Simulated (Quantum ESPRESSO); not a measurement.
# K2Se: dielectric tensor with LDA

K2Se:

```xyz
3
Lattice="0.0000 3.8380 3.8380 3.8380 0.0000 3.8380 3.8380 3.8380 0.0000" Properties=species:S:1:pos:R:3 pbc="T T T"
Se    0.0000    0.0000    0.0000
K     5.7570    5.7570    5.7570
K     1.9190    1.9190    1.9190
```

```
Program                     : Quantum ESPRESSO 7.5
Task                        : dielectric tensor
Functional                  : LDA
Potentials or basis         : GBRV 1.5 LDA
Cutoff                      : 612 eV
Density cutoff              : 4898 eV
k mesh                      : 8 × 8 × 8, shifted
Occupations                 : fermi-dirac, width 0.05 eV
Spin                        : no spin polarisation
Form of the LDA correlation : PZ81
Mixing beta                 : 0.5
Most SCF iterations         : 120
SCF threshold               : 6e-10 Ry
```

```json
{"Pressure": "-1.7 GPa", "Electronic dielectric tensor (diagonal)": "3.42", "Born charges (mean of the diagonal)": "Se -1.91; K +0.95 e"}
```

Levels at points of the mesh, in eV from the valence-band top:
| k point | band 9 | band 10 | band 11 | band 12 | band 13 | band 14 | band 15 | band 16 |
| --- | --- | --- | --- | --- | --- | --- | --- | --- |
| (0.06, 0.06, 0.06) | -10.09 | -0.18 | -0.14 | -0.14 | 1.99 | 5.16 | 5.16 | 7.05 |

Electronic dielectric tensor:
```
3.42 0.00 0.00
0.00 3.42 0.00
0.00 0.00 3.42
```

Born effective charge tensors (e):
atom 1, Se
```
-1.91  0.00  0.00
 0.00 -1.91  0.00
 0.00  0.00 -1.91
```
atom 2, K
```
0.95 0.00 0.00
0.00 0.95 0.00
0.00 0.00 0.95
```
atom 3, K
```
0.95 0.00 0.00
0.00 0.95 0.00
0.00 0.00 0.95
```

Wall time 14 min on 1 thread of Intel(R) Xeon(R) 6975P-C (Granite Rapids), on a shared host, peak memory 0.41 GiB.
